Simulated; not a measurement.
CrBr2:

```
Br Cr
1.0
     3.74467   -1.83106    0.00000
     3.74467    1.83106    0.00000
    -0.72685    0.00000    6.46595
Br Cr
2 1
Direct
  0.35423 0.35423 0.76677
  0.64577 0.64577 0.23323
  0.00000 0.00000 0.00000
```

The cell is a database's computed one.

Base run:

* Program: an electronic-structure code
* Functional: PBEsol
* Potentials or basis: built-in PAW
* Cutoff: 420 eV (not typed: the program's choice for these potentials)
* k mesh: 7 × 7 × 4
* Occupations: fermi-dirac, width 0.05 eV
* Spin: collinear spin, ferromagnetic start
* Starting moments: [0.0, 0.0, 0.8] μB
* Fixed moment: 0.8 μB

Its results: pressure -5.1 GPa; site moments Br -0.01; Cr +0.72 μB; largest force 0.652 eV/Å.

After a change of settings the same cell gave: pressure -2.9 GPa; site moments Br -0.03; Cr +3.35 μB; largest force 0.440 eV/Å. Which change was it?
A. fixed moment from 0.8 μB to 3 μB; moments at the start from [0.0, 0.0, 0.8] to [0.0, 0.0, 3.0]
B. fixed moment from 0.8 μB to 4.5 μB; moments at the start from [0.0, 0.0, 0.8] to [0.0, 0.0, 4.5]
C. fixed moment from 0.8 μB to 3.8 μB; moments at the start from [0.0, 0.0, 0.8] to [0.0, 0.0, 3.8]
D. fixed moment from 0.8 μB to 2.2 μB; moments at the start from [0.0, 0.0, 0.8] to [0.0, 0.0, 2.2]

C.

Caveats: this functional lacks dispersion, which binds the layers, so the pressure and a relaxed spacing across them are unreliable; the total moment is fixed, so each spin has its own Fermi level; the PAW data sets come from PBE, with cores solved anew for the run's functional, which leaves a small shift of forces and pressure; the thresholds are loose for stress.

Cost: 7 timed runs behind this (PBEsol single point; inputs of 3 atoms) took 7.6 to 19 s of wall time each (median 10 s), on 2 threads of Arm Neoverse V2. Launch command: `dft run input.yaml --threads 2 --pin off --max-ram 5632MiB --backend cpu --events-out ev --progress --plain --runs-dir out`. The hosts were shared, and the program was a development build.
